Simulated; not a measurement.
Input and command of a plane-wave DFT calculation:

```yaml
crystal:
  lattice:
    - [3.2489768947, 0.0, 0.0]
    - [-1.6244884473, 2.8136965271, 0.0]
    - [0.0, 0.0, 34.5301091459]
  atoms:
    - { symbol: "N", position: [0.0, 0.0, 0.0274121058] }
    - { symbol: Zr, position: [1.0, 0.0, 0.1331550281] }
    - { symbol: Zr, position: [0.6666666667, 0.3333333333, 0.0496577085] }
    - { symbol: "N", position: [0.3333333333, 0.6666666667, 0.0982221423] }
    - { symbol: Zr, position: [0.3333333333, 0.6666666667, 0.2107215361] }
    - { symbol: "N", position: [0.6666666667, 0.3333333333, 0.1711435536] }
    - { symbol: "N", position: [1.0, 1.0, 0.2492583287] }
    - { symbol: Zr, position: [1.0, 0.0, 0.3645848328] }
    - { symbol: Zr, position: [0.6666666667, 0.3333333333, 0.286784314] }
    - { symbol: "N", position: [0.3333333333, 0.6666666667, 0.3256205689] }
    - { symbol: Zr, position: [0.3333333333, 0.6666666667, 0.4398975407] }
    - { symbol: "N", position: [0.6666666667, 0.3333333333, 0.4025583023] }
    - { symbol: "N", position: [1.0, 0.0, 0.8601045795] }
    - { symbol: "N", position: [0.6666666667, 0.3333333333, 0.9309518806] }
    - { symbol: Zr, position: [0.3333333333, 0.6666666667, 0.9085950264] }
    - { symbol: "N", position: [0.3333333333, 0.6666666667, 0.7871310565] }
    - { symbol: Zr, position: [0.6666666667, 0.3333333333, 0.8251172797] }
    - { symbol: Zr, position: [1.0, 1.0, 0.7475042356] }
    - { symbol: "N", position: [1.0, 0.0, 0.6328300698] }
    - { symbol: "N", position: [0.6666666667, 0.3333333333, 0.7090468912] }
    - { symbol: Zr, position: [0.3333333333, 0.6666666667, 0.6715696427] }
    - { symbol: "N", position: [0.3333333333, 0.6666666667, 0.5563565824] }
    - { symbol: Zr, position: [0.6666666667, 0.3333333333, 0.5932259873] }
    - { symbol: Zr, position: [1.0, 1.0, 0.5185508067] }
basis:
  ecutwfc: 420
kpoints:
  mp_grid: { grid: [21, 21, 2] }
hamiltonian:
  xc: pbe
scf:
  occupations: { method: gaussian, width: 0.1 }
output:
  forces: true
  stress: true
  eigenvalues: true
  write_density: true
  write_potential: true
  elf: true
  volumetric_format: npy
```

```bash
dft run input.yaml --threads 2 --pin off --max-ram 5120MiB --backend cpu --events-out ev --progress --plain --runs-dir out
```

Processor: Intel(R) Xeon(R) Platinum 8259CL CPU @ 2.50GHz (Skylake/Cascade Lake), 2 threads, on a host shared with other jobs.

Problem. Estimate time, memory and problem size.

Solution. About 4.9 min on 2 threads of Intel(R) Xeon(R) Platinum 8259CL CPU @ 2.50GHz (Skylake/Cascade Lake) (shared host), peak memory 2.6 GiB. It solves 126 bands at 96 k points (the mesh reduced by the symmetry that the task leaves, which can be less than the crystal's) with about 6295 plane waves, in 10 SCF iterations.
